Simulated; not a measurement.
Input and command of a calculation (plane waves; scalar-relativistic PAW potentials unless the input names others):

```yaml
crystal:
  lattice:
    - [0.0, 2.060979187, 2.060979187]
    - [2.060979187, 0.0, 2.060979187]
    - [2.060979187, 2.060979187, 0.0]
  atoms:
    - { symbol: Ta, position: [0.0, 0.0, 0.0] }
basis:
  ecutwfc: 500
  ecutrho_ratio: 2
kpoints:
  mp_grid: { grid: [18, 18, 18] }
hamiltonian:
  xc: r2scan
scf:
  occupations: { method: gaussian, width: 0.1 }
  max_iter: 75
output:
  forces: true
  eigenvalues: true
  stress: true
```

```bash
dft run input.yaml --threads 1 --pin off --max-ram 2560MiB --backend cpu --events-out ev --progress --plain --runs-dir out
```

Abridged log:
```
Warning: basis.ecutrho_ratio = 2 (ecutrho = 1000 eV) is below the records' recommended 2000 eV
Basis set: ecut = 500 eV, 459 PW (Γ), exchange–correlation on 72×72×72 points (64 copies of the dense FFT grid, shifted against one another)
Bands: 11, of which v1, the nominal top of the filled ones, is band 7 counted from 1 (6 counted from 0)
Symmetry: 48 space group operations
k-points: 195 of 5832
SCF iter   1: F=—  HF=-9944.007744 eV  |F-HF|=—  |Δ(HF+E_count)|=         —  Δρ=6.82e-3  dr2=2.30e-3  dr2_τ=1.91e-2  ethr=1.77e-3  ⟨swp⟩=5.8  Hψ=12877  notcnv=0
SCF iter   2: F=—  HF=-9944.030822 eV  |F-HF|=—  |Δ(HF+E_count)|=   2.31e-2  Δρ=4.23e-3  dr2=9.96e-4  dr2_τ=1.23e-5  ethr=1.77e-5  ⟨swp⟩=2.6  Hψ=5464  notcnv=0  defer=67
SCF iter   3: F=—  HF=-9944.032195 eV  |F-HF|=—  |Δ(HF+E_count)|=   1.37e-3  Δρ=5.38e-4  dr2=4.45e-5  dr2_τ=1.43e-5  ethr=7.66e-6  ⟨swp⟩=2.0  Hψ=3017  notcnv=0  defer=67
SCF iter   4: F=—  HF=-9944.032181 eV  |F-HF|=—  |Δ(HF+E_count)|=   1.39e-5  Δρ=2.51e-4  dr2=4.67e-6  dr2_τ=1.59e-6  ethr=3.42e-7  ⟨swp⟩=2.9  Hψ=3245  notcnv=0  defer=67
SCF iter   5: F=—  HF=-9944.032183 eV  |F-HF|=—  |Δ(HF+E_count)|=   1.74e-6  Δρ=1.26e-4  dr2=1.13e-6  dr2_τ=2.67e-7  ethr=3.60e-8  ⟨swp⟩=1.0  Hψ=2078  notcnv=0  defer=67
SCF iter   6: F=-9944.032183 eV  HF=-9944.032183 eV  |F-HF|=1.86e-8  |Δ(HF+E_count)|=   2.71e-7  Δρ=2.73e-5  dr2=5.75e-8  dr2_τ=2.48e-8  ethr=7.69e-10  ⟨swp⟩=4.4  Hψ=8895  notcnv=0
SCF 1 converged in 6 iterations: F = -9944.032183 eV  dr2 = 5.75e-8
SCF converged after 6 iterations
Free energy (F): -9944.032183 eV
Harris-Foulkes:  -9944.032183 eV  (|F-HF|=1.86e-8)
Internal energy: -9944.026305 eV  (E = F + TS)
E sigma→0 (E₀):  -9944.029244 eV
Entropy (-TS):   -0.005878 eV (-5.878 meV/atom)
Fermi energy:    19.528756 eV
--- Forces (eV/Å), atoms counted from 1 ---
  atom   1  Ta     0.00000000     0.00000000     0.00000000
--- Stress (GPa, compression-positive) ---
       13.697935       0.000000       0.000000
        0.000000      13.697935       0.000000
        0.000000       0.000000      13.697935
  P = ⅓ Tr σ = 13.6979 GPa (136.979 kbar)
settings of this run that can trade accuracy for cost: basis.ecutrho_ratio < 4. Do not mix this run's numbers with those of runs without the same settings; the input reference describes each key
```

One setting here is unusual or wrong in general: a density cutoff too low for products of the waves, which reach up to 4 times the waves' cutoff (basis.ecutrho_ratio: not typed → 2). For this cell it did little harm to the result: the run converged in 6 SCF iterations (reference: 6) with an energy at zero smearing 0.04 meV/atom below the reference's, pressure 13.70 GPa, largest force 0.000 eV/Å, no gap on the mesh. A reference run from the same start on usual settings converged with pressure 13.70 GPa, largest force 0.000 eV/Å, no gap on the mesh.

Time: 8.1 s on 1 thread of Arm Neoverse V1 (shared host), peak memory 0.34 GiB.